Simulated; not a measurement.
A run of the program is set up as follows.

input.yaml

```yaml
crystal:
  lattice:
    - [3.99, 0.0, 0.0]
    - [0.0, 3.99, 0.0]
    - [0.0, 0.0, 5.01]
  atoms:
    - { symbol: Pb, position: [0.5, 0.0, 0.76] }
    - { symbol: Pb, position: [0.0, 0.5, 0.24] }
    - { symbol: O, position: [0.5, 0.5, 0.0] }
    - { symbol: O, position: [0.0, 0.0, 0.0] }
hamiltonian:
  xc: pbe
  pseudopotentials: { kind: nc, accuracy: stringent }
kpoints:
  mp_grid: { grid: [7, 7, 6] }
  band_path:
    path:
      - [[0.0, 0.0, 0.0], [0.0, 0.5, 0.0], [0.5, 0.5, 0.0], [0.0, 0.0, 0.0], [0.0, 0.0, 0.5], [0.0, 0.5, 0.5], [0.5, 0.5, 0.5], [0.0, 0.0, 0.5]]
      - [[0.0, 0.5, 0.0], [0.0, 0.5, 0.5]]
      - [[0.5, 0.5, 0.0], [0.5, 0.5, 0.5]]
    npoints: 14
scf:
  occupations: { method: fermi_dirac, width: 0.05 }
  n_extra_bands: 10
output:
  forces: true
  stress: true
  eigenvalues: true
  fatbands: false
```

Potentials or basis: PseudoDojo stringent (PBE files).

Command:

```console
$ dft run input.yaml --threads 2 --pin off --max-ram 5632MiB --backend cpu --events-out ev --progress --plain --runs-dir out
```

Task: What does it give for the band gap on the k mesh?

Result: 1.42 eV, indirect (least direct gap 2.39 eV).

Task: Estimate the largest force.

Result: 0.037 eV/Å.

Stress tensor (GPa, compression positive):
```
3.21 0.00 0.00
0.00 3.21 0.00
0.00 0.00 2.07
```

Caveat: the k mesh misses the band edges, so the gap on the mesh is wider than the one along the path; spin-orbit coupling is left out, which as a rule narrows the gap of such compounds by several tenths of an eV. Expect the measured gap to be larger: semilocal functionals such as PBE lack the derivative discontinuity.

Timing: the PBE band structure behind this (4 atoms in its input) needed 34 s of wall time on 2 threads of Arm Neoverse V2, with a peak memory of 1.1 GiB. The host was shared with other jobs. The program was a development build.
